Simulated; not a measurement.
**Er: equation of state with PBE**

Er:

```
Er
1.0
    -1.97794    1.97794    1.97794
     1.97794   -1.97794    1.97794
     1.97794    1.97794   -1.97794
Er
1
Direct
  0.00000 0.00000 0.00000
```

This isn't the form of Er at room conditions, which is hcp.

```json
{
  "Program": "unnamed code",
  "Task": "equation of state",
  "Functional": "PBE",
  "Potentials or basis": "all-electron LAPW, scalar-relativistic",
  "Basis error allowed": "0.0005 eV/atom",
  "k mesh": "9 × 9 × 9",
  "Occupations": "fermi-dirac, width 0.05 eV",
  "Spin": "collinear spin, ferromagnetic start",
  "Starting moments": "[3.0] μB"
}
```

| Item | Value |
| --- | --- |
| Equilibrium volume | 33.97 Å³/atom (rough: see the caveat) |
| Bulk modulus | 24 GPa (rough) |

Energy against volume, from the lowest point:
```
volume (Å³/atom)  energy (meV/atom)
          29.096              63.78
          29.715              46.30
          30.334              31.87
          30.953              20.24
          31.572              11.19
          32.191               4.51
          32.810               0.00
```

All runs of the series together: 2.8 min on 2 threads of Intel(R) Xeon(R) 6975P-C (Granite Rapids), with other jobs on the host.

Caveat: the minimum lies near or beyond the end of the volumes run. The state reached can hang on the start; a lower one may exist.
